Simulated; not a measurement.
CdIn: pressure against volume

CdIn, P-6m2, a = 3.129 Å, c = 5.799 Å. The structure is a Materials Project entry; whether it is the stable form wasn't checked. The program: r2SCAN, PAW, 500 eV, Γ-centred 15×15×8 mesh on 2 atoms, Gaussian smearing 0.10 eV; no spin polarisation. Shape and atoms are relaxed at each volume; pressure is positive in compression.

| V (Å³/atom) | P (GPa) |
| --- | --- |
| 23.109 | 3.11 |
| 23.847 | 1.42 |
| 24.584 | 0.00 |
| 25.322 | ? |
| 26.059 | -2.08 |

Task: Take V0 = 24.584 Å³/atom, fit the third-order Birch–Murnaghan form to the other rows, and predict the missing pressure.

Result: With the Eulerian strain f = ½[(V0/V)^(2/3) − 1] and y = P/[3f(1 + 2f)^(5/2)], the form is the line y = B0 + 1.5 B0 (B0′ − 4) f. Rows (f, y): 0.02106, 44.4; 0.01025, 43.9; -0.01905, 40.1. Means f = 0.004087, y = 42.800; Σ(Δf)² = 0.0008614, ΣΔfΔy = 0.09641; the slope is their ratio. y = 42.34 + 111.9 f GPa, so B0 = 42.3 GPa and B0′ = 4 + 2 × (111.9)/(3 × 42.34) = 5.76. At V = 25.322, f = -0.00976, y = 41.25 and P = -1.15 GPa. The run gave -1.17 GPa, so the fit is 0.02 GPa too high, within twice the rms miss on the fitted rows (0.01 GPa).

Wall time of the runs with 2 atoms in the input, where recorded: r2SCAN fixed-volume relaxation (4 runs), 35 to 58 s each; r2SCAN cell relaxation, 45 s. They ran on one thread (processor not recorded). The times give a sense of scale, and aren't a controlled comparison. The program was a development build.
